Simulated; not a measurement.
# KLu3F10: Lu-175 nuclear quadrupole resonance

Cell: a computed structure from the Materials Project (it need not be an observed phase), taken as it stands.

```cif
data_KLu3F10
_symmetry_space_group_name_H-M 'Fm-3m'
_symmetry_Int_Tables_number 225
_cell_length_a 11.2098
_cell_length_b 11.2098
_cell_length_c 11.2098
_cell_angle_alpha 90.000
_cell_angle_beta 90.000
_cell_angle_gamma 90.000
loop_
_atom_site_label
_atom_site_type_symbol
_atom_site_symmetry_multiplicity
_atom_site_Wyckoff_symbol
_atom_site_fract_x
_atom_site_fract_y
_atom_site_fract_z
K K 8 c 0.2500 0.2500 0.2500
Lu Lu 24 e 0.2404 0.5000 0.5000
F9 F 48 i 0.5000 0.6655 0.6655
F21 F 32 f 0.1119 0.1119 0.1119
```

One atom of each set is listed; the run and its k-mesh use a cell of 28 atoms with edges of 7.93, 7.93, 7.93 Å.

Level of theory: DFT, r2SCAN, plane waves and PAW, scalar-relativistic, 500 eV cutoff, Γ-centred 4×4×4 k-points, Fermi–Dirac smearing 0.02 eV.

Lu-175: I = 7/2, Q = 3490 mb (year-2017 value). Static lattice, zero field.

Q: Predict the zero-field Lu-175 lines of each site.

A: For I = 7/2 and η = 0 the lines are |C_Q|/14 times 1, 2 and 3; η shifts the lowest up most.

```tsv
site	atoms	V_zz (10²¹ V/m²)	C_Q (MHz)	η	line frequencies (MHz)
Lu	6	9.74	822	0.00	58.7, 117.5, 176.2
```

Q: And for Lu-176 (I = 7, Q = 4970 mb) on Lu?

A: C_Q scales with Q to 1171 MHz, with lines at 9.65, 29.0, 48.3, 67.6, 86.9, 106.2, 125.5 MHz.

An axis of threefold or higher order runs through Lu, so V_zz lies along it and η is zero.

At this cell the principal stresses reach 5 GPa in size with r2SCAN, which can matter for small gradients. Without spin–orbit coupling the gradients at and beside Lu can be off by some per cent, at some sites by more.

Timing: the run behind this (28 atoms in its input) took 1.9 min of wall time on one thread of Arm Neoverse V1. Command: `dft run input.yaml --threads 1 --pin off --max-ram 2560MiB --backend cpu --events-out ev --progress --plain --runs-dir out`. The host was shared with other jobs. The program was a development build.
